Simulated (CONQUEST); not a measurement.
# ZrAs2 under changes of volume

One of the cells (18.873 Å³/atom); the others are scaled copies at fixed shape and fractional positions:

```
CELL_PARAMETERS angstrom
3.68900 0.00000 0.00000
0.00000 6.80100 0.00000
0.00000 0.00000 9.02700
ATOMIC_POSITIONS crystal
Zr 0.75000 0.27500 0.34100
Zr 0.25000 0.72500 0.65900
Zr 0.25000 0.22500 0.84100
Zr 0.75000 0.77500 0.15900
As 0.75000 0.37800 0.04100
As 0.25000 0.62200 0.95900
As 0.25000 0.12200 0.54100
As 0.75000 0.87800 0.45900
As 0.75000 0.41900 0.64800
As 0.25000 0.58100 0.35200
As 0.25000 0.08100 0.14800
As 0.75000 0.91900 0.85200
```

```yaml
Program: CONQUEST 1.3
Functional: PBEsol
Potentials_or_basis: PseudoDojo NC PBEsol, DZP, grid of 36 × 64 × 96 points
k_mesh: 7 × 4 × 3
Occupations: fermi-dirac, width 0.05 eV
Spin: no spin polarisation
```

```csv
volume (Å³/atom),energy over the lowest point (meV/atom),pressure (GPa),largest force (eV/Å)
17.741,31.58,8.8,0.540
18.118,14.23,6.0,0.507
18.496,?,?,?
18.873,0.00,0.3,0.448
19.251,1.96,-2.0,0.423
19.628,8.92,-3.9,0.395
20.006,20.36,-5.8,0.367
```

Problem. What does the run at 18.496 Å³/atom give?

Solution. Energy over the lowest point 3.74 meV/atom; pressure 3.0 GPa; largest force 0.476 eV/Å.

Worked out: A Birch-Murnaghan fit of order 3 (a polynomial in V^(-2/3)) to the other rows has its minimum at 18.93 Å³/atom with B0 = V·E''(V) = 119 GPa and B' = 4.8 at fixed shape and positions, which overstates the stiffness. It gives 3.91 meV/atom at 18.496 Å³/atom, against the run's 3.74, and -dE/dV = 2.9 GPa, against 3.0.

Energies are extrapolated to zero smearing.

Caveats: the basis of atomic orbitals isn't converged, which shifts pressures, moduli and gaps.

Cost: 7 timed runs behind this (PBEsol equation of state) needed 4.7 to 5.2 min of wall time each (median 4.9 min), on one thread of Intel Xeon Platinum 8259CL (Skylake/Cascade Lake). Launch command: `OMP_NUM_THREADS=1 Conquest`. The hosts were shared, so the times are rough.
